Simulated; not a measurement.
VO2: an elastic constant from a strain scan

The calculation used DFT PBE, scalar-relativistic, plane waves, PAW. Settings: plane waves to 420 eV, k-mesh 4×14×8 (Γ-centred), Gaussian smearing 0.15 eV. Collinear spins, started from moments 0.9, 0.9, 0.9, 0.9, 0.0, 0.0, 0.0, 0.0, 0.0, 0.0, 0.0, 0.0 μB in atom order; the magnetic state may not be the lowest. Energies are free energies at this smearing, counted from the undisturbed cell; pressure is positive in compression.

Zero of the scan (relaxed at this level; this form isn't the usual structure):

```
CELL_PARAMETERS angstrom
9.40768 0.00000 0.00000
0.00000 2.84948 0.00000
0.00000 0.00000 4.88166
ATOMIC_POSITIONS crystal
V 0.13868 0.25000 0.08115
V 0.86132 0.75000 0.91885
V 0.36132 0.75000 0.58115
V 0.63868 0.25000 0.41885
O 0.76961 0.25000 0.13679
O 0.23039 0.75000 0.86321
O 0.73039 0.75000 0.63679
O 0.26961 0.25000 0.36321
O 0.97366 0.25000 0.79231
O 0.02634 0.75000 0.20769
O 0.52634 0.75000 0.29231
O 0.47366 0.25000 0.70769
```

The cell is strained by ε times the Voigt pattern (0, 0, 1, 0, 0, 0) (xx, yy, zz, yz, xz, xy; engineering shear) with fractional coordinates fixed. The cell holds 12 atoms in V0 = 130.86 Å³. The stress column is τ = (1/V0) dE/dε, got from the stress tensor σ (compression positive) at each point as −det(1 + εP) σ : P(1 + εP)⁻¹, with P the pattern as a tensor.

```
      ε  ΔE (meV/atom)  τ (GPa)
-0.0600         36.817  -18.666
-0.0300          8.897   -8.845
 0.0000          0.000   -0.024
 0.0150          2.077    4.033
 0.0450         18.057   11.485
 0.0600              ?        ?
```

Problem. Which combination of elastic constants does this scan measure, and how large is it?

Solution. For small ε, τ = τ0 + Kε with K = pᵀCp, which for this pattern is C33 in the Cartesian frame shown. The parabola through τ at ε = -0.0300, 0 and 0.0150 has slope K = 278 GPa at zero. The energies per cell, E = NΔE, of the same two points give K = 2[E(ε₊)/ε₊ − E(ε₋)/ε₋]/[(ε₊ − ε₋)V0] = 284 GPa, in agreement. These are clamped-ion values.

Problem. Predict the withheld row at ε = 0.0600 from the harmonic law, and compare.

Solution. ΔE = V0(τ0 ε + Kε²/2)/N = 34.000 meV/atom and τ = 16.67 GPa. The calculation gives 31.540 meV/atom and 14.89 GPa: the energy lies 7 % below the harmonic value, as bonds soften when stretched.

Forces appear on the atoms along this scan, and letting them relax would lower the energy and soften the response. No gap shows at this level, though a semilocal functional can close a small gap that the real compound has; without a gap these slopes depend on the k mesh and the smearing.

Cost: 6 runs of about 37 core-minutes in all, on Intel Xeon Processor @ 2.50GHz (Skylake/Cascade Lake) (shared hosts).